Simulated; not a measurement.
# CuAu3 (Pm-3m) in the unnamed code: notebook

One crystal, CuAu3, is run at these levels: HSE06, HSE03, HSEsol; tasks: band structure.

Program: the unnamed code. These are calculated values, not measurements. Logs are shortened: lines on timing, memory, paths and dates and some standing lists are left out, and cuts for length are marked.

### 1 The structure

It takes space group Pm-3m (No. 221, cubic). Conventional cell: a = 3.980 Å, b = 3.980 Å, c = 3.980 Å, α = 90.00°, β = 90.00°, γ = 90.00°. Au (site symmetry 4/mmm) is surrounded by 8 Au at 2.81 Å and 4 Cu at 2.81 Å. Cu (site symmetry m-3m) has 12 Au at 2.81 Å as nearest neighbours.

### 2 Band structure, HSE06

input

```
crystal:
  lattice:
    - [3.98, 0.0, 0.0]
    - [0.0, 3.98, 0.0]
    - [0.0, 0.0, 3.98]
  atoms:
    - { symbol: Au, position: [0.5, 0.5, 0.0] }
    - { symbol: Au, position: [0.5, 0.0, 0.5] }
    - { symbol: Au, position: [0.0, 0.5, 0.5] }
    - { symbol: Cu, position: [0.0, 0.0, 0.0] }
hamiltonian:
  xc: hse06
  pseudopotentials: { kind: paw }
kpoints:
  mp_grid: { grid: [4, 4, 4] }
  band_path:
    path:
      - [[0.0, 0.0, 0.0], [0.0, 0.5, 0.0], [0.5, 0.5, 0.0], [0.0, 0.0, 0.0], [0.5, 0.5, 0.5], [0.0, 0.5, 0.0]]
      - [[0.5, 0.5, 0.0], [0.5, 0.5, 0.5]]
    npoints: 4
scf:
  occupations: { method: fermi_dirac, width: 0.05 }
  n_extra_bands: 10
output:
  forces: true
  stress: true
  eigenvalues: true
  fatbands: false
```

Potentials or basis: unnamed-code PAW.

Log:

```text
Warning: output.stress: scf.convergence.dr2_threshold = 1e-7 eV (the SCF's general default) is looser than the 4e-10 eV advised for a printed stress (1e-10 eV for each atom of the cell: 4). What an SCF threshold leaves in a stress goes as its square root, and in the free energy as the threshold itself, and one threshold admits the most on a small cell: of the crystals measured, under no hybrid functional and no lock of the moments, on runs that ended without the residual-converged pass, on stresses that held no estimate of that error, the worst erred by over 100 MPa in a component at 1e-7 eV an atom and by under 5 at 1e-10. Set scf.convergence.dr2_threshold to 4e-10 eV or tighter. The threshold is an SCF's pass mark: one that does not reach it within its budget of iterations ends unconverged, or closes short of it on a stop that the run arms, and scf.convergence.dr2_threshold's page says what that costs each kind of run
Warning: output.stress: scf.exx.energy_threshold = 1e-6 eV is looser than the 4e-8 eV advised for a stress under a hybrid functional (1e-8 eV for each atom of the cell: 4). Every SCF of the exchange loop can meet its threshold on dr2 while the loop round them stops early: no threshold on dr2 bounds what that leaves in the stress. Set scf.exx.energy_threshold to 4e-8 eV or tighter. The threshold is the loop's pass mark: a loop that does not reach it within its budget of cycles ends unconverged, and scf.exx.energy_threshold's page has the law
scf.n_extra_bands = 10 over 38 filled bands (N_el = 76.0): the run solves 48 bands
GPUs: using 1 of 1 available (devices: 1).
Engine: dft, x86_64-unknown-linux-gnu
Pseudopotentials: kind: paw
Pseudopotential: Au, paw, valence charge 19, recommended cutoff 420 eV (normal), Au.paw
Pseudopotential: Cu, paw, valence charge 19, recommended cutoff 420 eV (normal), Cu.paw
Functional definition: HSE06
  parameter a = 0.25
  parameter omega = 0.11/bohr
  exchange = pbe_x - a*pbe_x_sr(omega) + a*exact_x_sr(omega)
  correlation = pbe_c
device memory: the entry about to start is reckoned to put 0.9 GiB on a device that reports 42.2 GiB free (of which the cap on the GPU budget leaves the run 18.0 GiB)
GPU FFT provider: cuFFT
GPU libraries: cuBLAS 13.8.2, cuFFT 12.4.0, cuSOLVER 12.3.4
Crystal: 4 atoms, lattice volume = 63.045 Å³
Basis set: ecut = 420 eV, 1237 PW (Γ), exchange–correlation on 54×54×54 points (8 copies of the dense FFT grid, shifted against one another)
Bands: 48, of which v1, the nominal top of the filled ones, is band 38 counted from 1 (37 counted from 0)
Symmetry: 48 space group operations
Space group: Pm-3m (ITA 221), of the structure as read, at distance tolerance 4.0e-5 Å
k-points: 10 of 64
Non-local potential: Au, projectors of the file, l = 0: 3, l = 1: 2, l = 2: 2, l = 3: 1
Non-local potential: Cu, projectors of the file, l = 0: 3, l = 1: 2, l = 2: 3, l = 3: 1
PAW form: soft (Blöchl's): semilocal exchange-correlation on the pseudo side does not see the compensation charge
PAW frozen core: Au, regenerated for the run's functional, and the local potential with it (the file was generated under x = pbe(κ = 0.804, μ = 0.2195149727645171), c = pbe(β = 0.06672455060314922))
PAW frozen core: Cu, regenerated for the run's functional, and the local potential with it (the file was generated under x = pbe(κ = 0.804, μ = 0.2195149727645171), c = pbe(β = 0.06672455060314922))
PAW one-centre angular grid: Au, 590 points (default); XC on 64 Gauss nodes
PAW one-centre angular grid: Cu, 590 points (default); XC on 64 Gauss nodes
Initial density: superposition of atomic densities (neutral atoms: chi_scale 0, normalization atom), corrected by the library's trained network
Initial wavefunctions: pseudopotential atomic-orbital guess
GPU buffer pool allocated for 19683 grid points (all kernels)
GPU transforms: local potential and band sums: pruned to the plane-wave sphere, on 27×27×27
Functional: x = pbe(κ = 0.804, μ = 0.2195149727645171), c = pbe(β = 0.06672455060314922), warm-up for x = pbe(κ = 0.804, μ = 0.2195149727645171) + 0.25 (exact − pbe) at short range (hse, ω = 0.20786987370883472 Å⁻¹), c = pbe(β = 0.06672455060314922); HSE06 as pw.x's `hse` composes it (authors' and Libxc's form: `xc: wpbeh`)
SCF iter   1: F=—  HF=-46073.109137 eV  |F-HF|=—  |Δ(HF+E_count)|=         —  Δρ=5.87e-3  dr2=2.28e-2  ethr=1.77e-3  ⟨swp⟩=8.1  Hψ=1985  notcnv=0
[... 44 lines left out ...]
SCF iter   4: F=—  HF=-46081.030517 eV  |F-HF|=—  |Δ(HF+E_count)|=   2.09e-7  Δρ=1.55e-5  dr2=1.34e-7  ethr=1.86e-9  ⟨swp⟩=3.3  Hψ=1071  notcnv=0
SCF iter   5: F=—  HF=-46081.030517 eV  |F-HF|=—  |Δ(HF+E_count)|=   3.71e-8  Δρ=2.25e-5  dr2=1.82e-7  ethr=1.71e-10  ⟨swp⟩=4.1  Hψ=1263  notcnv=0
SCF iter   6: F=—  HF=-46081.030517 eV  |F-HF|=—  |Δ(HF+E_count)|=   3.50e-8  Δρ=6.99e-6  dr2=2.07e-8  ethr=1.71e-10  ⟨swp⟩=3.2  Hψ=950  notcnv=0
SCF iter   7: F=-46081.030517 eV  HF=-46081.030517 eV  |F-HF|=1.79e-9  |Δ(HF+E_count)|=   5.02e-9  Δρ=1.53e-6  dr2=1.08e-9  ethr=2.71e-11  ⟨swp⟩=3.9  Hψ=1074  notcnv=0
SCF 3 converged in 7 iterations: F = -46081.030517 eV  dr2 = 1.08e-9
  Residual-converged pass: ⟨swp⟩=3.0  Hψ=922  notcnv=0  max |occ|·‖R‖ = 2.4e-6 eV (tolerance 2.4e-6 eV)  dr2=1.07e-9  dr2_onsite=9.94e-10  max |Δocc| = 2.9e-12
hybrid outer 2: dexx = +2.727e-6 eV, tail = 1.37e-7 eV, Δε = 8.66e-3 eV (about 3.07e-4 eV left of the loop's levels)
GPU FFT provider: cuFFT
GPU libraries: cuBLAS 13.8.2, cuFFT 12.4.0, cuSOLVER 12.3.4
GPU buffer pool allocated for 19683 grid points (all kernels)
GPU transforms: local potential and band sums: pruned to the plane-wave sphere, on 27×27×27
Exchange kernel: α = 0.2500, screened, ω = 0.2079 Å⁻¹, Wigner–Seitz truncation, v(0) = 1034.3514 eV·Å³, q-mesh 4×4×4, nearest image of the exchange supercell L = 15.92 Å, pair-density grid 20×20×20, without the augmentation charges, whose exchange is taken in its separable form by FFT convolution over the k-point mesh (sized by the pseudopotential files, 27×27×27 at the most), smooth part of the exact exchange by density-matrix convolution in up to 2.18 GiB of GPU memory as planned if the GPU has room (build and FFT work areas not counted)
Frozen-core exchange: fock
SCF iter   1: F=—  HF=-46081.030517 eV  |F-HF|=—  |Δ(HF+E_count)|=         —  Δρ=7.75e-6  dr2=2.37e-8  ethr=9.02e-10  ⟨swp⟩=4.5  Hψ=1055  notcnv=0
preconditioner: auto → Kerker (q_TF=auto, 2.815 Å⁻¹)  [metal: Δε(μ)=0.076 eV  Ē_g=13.788 eV  σ=0.050 eV  W_gap=0.36  n_scr=26 (ndim 8)  ℏωp=31.0 eV  f_vac=0.000  D(μ)=2.48/eV (n_scr^D=18)]
SCF iter   2: F=-46081.030517 eV  HF=-46081.030517 eV  |F-HF|=9.78e-9  |Δ(HF+E_count)|=   1.32e-9  Δρ=4.12e-6  dr2=7.41e-9  ethr=3.03e-11  ⟨swp⟩=3.8  Hψ=1040  notcnv=0
SCF 4 converged in 2 iterations: F = -46081.030517 eV  dr2 = 7.41e-9
  Residual-converged pass: ⟨swp⟩=2.2  Hψ=859  notcnv=0  max |occ|·‖R‖ = 2.4e-6 eV (tolerance 2.4e-6 eV)  dr2=7.47e-9  dr2_onsite=4.37e-9  max |Δocc| = 1.3e-13
hybrid outer 3: dexx = +3.815e-9 eV, tail = 2.37e-8 eV, Δε = 4.79e-4 eV (about 3.05e-4 eV left of the loop's levels), ΔF = 1.22e-28 eV/Å (tail inf)
device memory: the entry about to start is reckoned to put 0.7 GiB on a device that reports 41.8 GiB free (of which the cap on the GPU budget leaves the run 18.0 GiB)
NSCF: frozen V_eff on 26 k-points, pencils in batches of 32, up to order 212
hybrid SCF converged: 3 outer / 16 inner (+7 warm-up), last move |dexx| = 3.81e-9 eV, tail = 2.37e-8 eV
Stability not checked: this state was not tested for a lower state beside it, because the functional holds exact exchange (a hybrid, or Hartree-Fock), whose exchange loop this test does not read (fock_operator; see scf.lower_state_search)
Free energy (F): -46081.030517 eV
Frozen-core exchange: fock
Harris-Foulkes:  -46081.030517 eV  (|F-HF|=9.78e-9)
Internal energy: -46081.011835 eV  (E = F + TS)
E sigma→0 (E₀):  -46081.021176 eV
Entropy (-TS):   -0.018681 eV (-4.670 meV/atom)
Fermi energy:    19.530213 eV
--- Per-component energies (eV) ---
  E_band       = -1153.121430
  E_kinetic    = 2118.579429
  E_local      = -9367.725021  (includes V_loc(G=0)·N_el)
  E_nonlocal   = 635.179309
  E_hartree    = 4094.344284
  E_xc         = -617.098311
  E_vxc        = -744.881184  (∫ρ·V_xc dr)
  E_exx        = -322.307552  (= α·E_x^exact, valence–valence)
  E_paw        = -30639.485360  (= ΣΔE_a)
  E_vpaw       = -1338.351052  (= ΣTr[D̂ρ^β])
  E_aug_tail   = 0.004704  (compensation charges beyond the density's cutoff)
  E_ewald      = -11976.562927
  E_core_change = -5.940393  (= ΣΔE_core)
  E_smearing   = -0.018681  (= −TS)
  E_closure    = 0.000003  (closes the sum)
  Σ components = -46081.030517   (vs F -46081.030517, Δ=7.28e-12)
--- Forces (eV/Å), atoms counted from 1 ---
  atom   1  Au     0.00000000     0.00000000     0.00000000
  atom   2  Au     0.00000000    -0.00000000     0.00000000
  atom   3  Au     0.00000000    -0.00000000     0.00000000
  atom   4  Cu     0.00000000     0.00000000     0.00000000
  max |Σ_I F_I| component: 2.38e-28 eV/Å
--- Stress (GPa, compression-positive) ---
        4.686204       0.000000       0.000000
        0.000000       4.686204      -0.000000
        0.000000       0.000000       4.686204
  P = ⅓ Tr σ = 4.6862 GPa (46.862 kbar)
--- Band table (eV; the first three rows and the last of 10) ---
  k-point 0: bands = ["-98.1493", "-90.6057", "-90.5862", "-90.5862", "-53.9837", "-53.9837", "-53.9837", "-40.9315", "-40.9315", "-40.9315", "-40.7680", "-40.7680", "-40.7680", "-40.6876", "-40.6876", "-40.6876", "8.7676", "10.9079", "11.7527", "11.7527", "11.7527", "11.8941", "11.8941", "14.4069", "14.4069", "14.4069", "15.7258", "15.7258", "16.7964", "16.7964", "16.8810", "17.1224", "17.1224", "17.1224", "17.4259", "17.4259", "17.4259", "21.0078", "21.0078", "21.0078", "26.6394", "26.6394", "27.6861", "30.4856", "30.4856", "30.4856", "31.8863", "31.8863"]
  k-point 1: bands = ["-98.1493", "-90.6032", "-90.5887", "-90.5862", "-53.9837", "-53.9837", "-53.9835", "-40.9137", "-40.9137", "-40.8966", "-40.7728", "-40.7728", "-40.7691", "-40.7231", "-40.7009", "-40.7009", "9.5701", "11.3675", "11.9564", "12.0495", "12.1835", "12.1835", "12.4498", "14.1152", "14.5300", "14.5300", "15.2737", "15.8142", "15.8142", "15.8361", "16.3085", "16.4833", "16.6765", "16.7298", "16.7298", "17.1173", "17.4190", "17.7553", "23.1640", "23.1640", "26.5290", "26.5941", "29.7320", "29.7320", "30.0841", "30.3662", "31.3299", "32.6371"]
  k-point 2: bands = ["-98.1493", "-90.5992", "-90.5927", "-90.5862", "-53.9836", "-53.9836", "-53.9833", "-40.8912", "-40.8912", "-40.8242", "-40.7955", "-40.7820", "-40.7820", "-40.7701", "-40.7141", "-40.7141", "10.9483", "12.0628", "12.0978", "12.2304", "13.1406", "13.1406", "13.3125", "13.7548", "13.8391", "13.8391", "14.7082", "14.8564", "15.1725", "15.1725", "15.3667", "16.0739", "16.1481", "16.1481", "16.2567", "16.4747", "17.1125", "17.4125", "26.0709", "26.3157", "26.3157", "26.4049", "26.9645", "26.9645", "29.0010", "30.3592", "35.7350", "35.7350"]
  k-point 9: bands = ["-98.1492", "-90.5927", "-90.5927", "-90.5927", "-53.9837", "-53.9837", "-53.9837", "-41.0231", "-40.8817", "-40.8817", "-40.8817", "-40.7249", "-40.7249", "-40.6841", "-40.6841", "-40.6841", "11.2766", "11.3456", "11.3456", "11.3456", "13.5504", "13.5504", "13.5504", "14.3374", "14.3374", "14.3374", "14.8731", "14.8731", "16.8783", "16.8783", "16.8975", "16.8975", "16.8975", "16.9778", "16.9778", "16.9778", "18.4526", "18.6079", "18.6079", "18.6079", "23.3168", "23.3168", "23.3168", "24.7995", "35.2770", "35.6631", "35.6631", "35.6631"]
```

Wall time 81 s (1 × NVIDIA H100 80GB HBM3 with 2 threads of AMD EPYC 7R13 (Zen 3), shared host); peak memory 2.1 GiB.

Results:

```yaml
Free_energy: -46081.0305 eV
Pressure: 4.7 GPa
Band_gap_on_the_k_mesh: none (metal or under the smearing width)
```

Levels at the corners of the path, in eV from the Fermi level:
```csv
point,band 35,band 36,band 37,band 38,band 39,band 40,band 41,band 42
Γ,-2.10,-2.10,-2.10,1.48,1.48,1.48,7.11,7.11
X,-3.27,-3.06,-2.42,-2.12,6.54,6.79,6.79,6.87
M,-3.26,-3.26,-1.23,-0.29,-0.03,-0.03,9.61,10.07
Γ,-2.10,-2.10,-2.10,1.48,1.48,1.48,7.11,7.11
R,-2.55,-2.55,-1.08,-0.92,-0.92,-0.92,3.79,3.79
X,-3.27,-3.06,-2.42,-2.12,6.54,6.79,6.79,6.87
M,-3.26,-3.26,-1.23,-0.29,-0.03,-0.03,9.61,10.07
R,-2.55,-2.55,-1.08,-0.92,-0.92,-0.92,3.79,3.79
```

Caveat: the k mesh is coarse (spacing up to 0.39 Å⁻¹), so the values aren't converged, least of all with exact exchange; spin-orbit coupling is left out, which moves the levels of the heavy elements; the PAW data sets come from PBE, with cores solved anew for the run's functional, which leaves a small shift of forces and pressure; the thresholds are loose for stress.

### 3 Band structure, HSE03

Edit input of step 2 so:

```diff
@@ -11,3 +11,3 @@
 hamiltonian:
-  xc: hse06
+  xc: { exchange: pbe, correlation: pbe, exx: { coeff: 0.25, omega: 0.3 } }
   pseudopotentials: { kind: paw }
```

Potentials or basis: unnamed-code PAW.

Log:

```text
Warning: output.stress: scf.convergence.dr2_threshold = 1e-7 eV (the SCF's general default) is looser than the 4e-10 eV advised for a printed stress (1e-10 eV for each atom of the cell: 4). What an SCF threshold leaves in a stress goes as its square root, and in the free energy as the threshold itself, and one threshold admits the most on a small cell: of the crystals measured, under no hybrid functional and no lock of the moments, on runs that ended without the residual-converged pass, on stresses that held no estimate of that error, the worst erred by over 100 MPa in a component at 1e-7 eV an atom and by under 5 at 1e-10. Set scf.convergence.dr2_threshold to 4e-10 eV or tighter. The threshold is an SCF's pass mark: one that does not reach it within its budget of iterations ends unconverged, or closes short of it on a stop that the run arms, and scf.convergence.dr2_threshold's page says what that costs each kind of run
[... 141 lines left out ...]
  k-point 9: bands = ["-97.9609", "-90.4113", "-90.4113", "-90.4113", "-53.7956", "-53.7956", "-53.7956", "-40.8422", "-40.6996", "-40.6996", "-40.6996", "-40.5431", "-40.5431", "-40.5012", "-40.5012", "-40.5012", "11.4648", "11.5300", "11.5300", "11.5300", "13.7208", "13.7208", "13.7208", "14.5058", "14.5058", "14.5058", "15.0434", "15.0434", "17.0367", "17.0367", "17.0553", "17.0553", "17.0553", "17.1130", "17.1130", "17.1130", "18.5271", "18.6824", "18.6824", "18.6824", "23.2246", "23.2246", "23.2246", "24.6888", "35.1560", "35.5429", "35.5429", "35.5429"]
```

Wall time 58 s (1 × NVIDIA H100 80GB HBM3 with 2 threads of AMD EPYC 7R13 (Zen 3), shared host); peak memory 2.1 GiB.

Results:

* Free energy: -46080.9630 eV
* Pressure: 5.0 GPa
* Band gap on the k mesh: none (metal or under the smearing width)

Levels at the corners of the path, in eV from the Fermi level:
| point | band 34 | band 35 | band 36 | band 37 | band 38 | band 39 | band 40 | band 41 | band 42 | band 43 |
| --- | --- | --- | --- | --- | --- | --- | --- | --- | --- | --- |
| Γ | -2.28 | -2.01 | -2.01 | -2.01 | 1.43 | 1.43 | 1.43 | 6.96 | 6.96 | 8.00 |
| X | -3.23 | -3.12 | -2.90 | -2.28 | -2.01 | 6.39 | 6.66 | 6.66 | 6.72 | 7.30 |
| M | -3.23 | -3.10 | -3.10 | -1.16 | -0.25 | -0.02 | -0.02 | 9.46 | 9.92 | 10.30 |
| Γ | -2.28 | -2.01 | -2.01 | -2.01 | 1.43 | 1.43 | 1.43 | 6.96 | 6.96 | 8.00 |
| R | -2.43 | -2.43 | -2.43 | -1.02 | -0.86 | -0.86 | -0.86 | 3.68 | 3.68 | 3.68 |
| X | -3.23 | -3.12 | -2.90 | -2.28 | -2.01 | 6.39 | 6.66 | 6.66 | 6.72 | 7.30 |
| M | -3.23 | -3.10 | -3.10 | -1.16 | -0.25 | -0.02 | -0.02 | 9.46 | 9.92 | 10.30 |
| R | -2.43 | -2.43 | -2.43 | -1.02 | -0.86 | -0.86 | -0.86 | 3.68 | 3.68 | 3.68 |

Caveat: the k mesh is coarse (spacing up to 0.39 Å⁻¹), so the values aren't converged, least of all with exact exchange; spin-orbit coupling is left out, which moves the levels of the heavy elements; the PAW data sets come from PBE, with cores solved anew for the run's functional, which leaves a small shift of forces and pressure; the thresholds are loose for stress.

(Continued in part 2 of 2.)
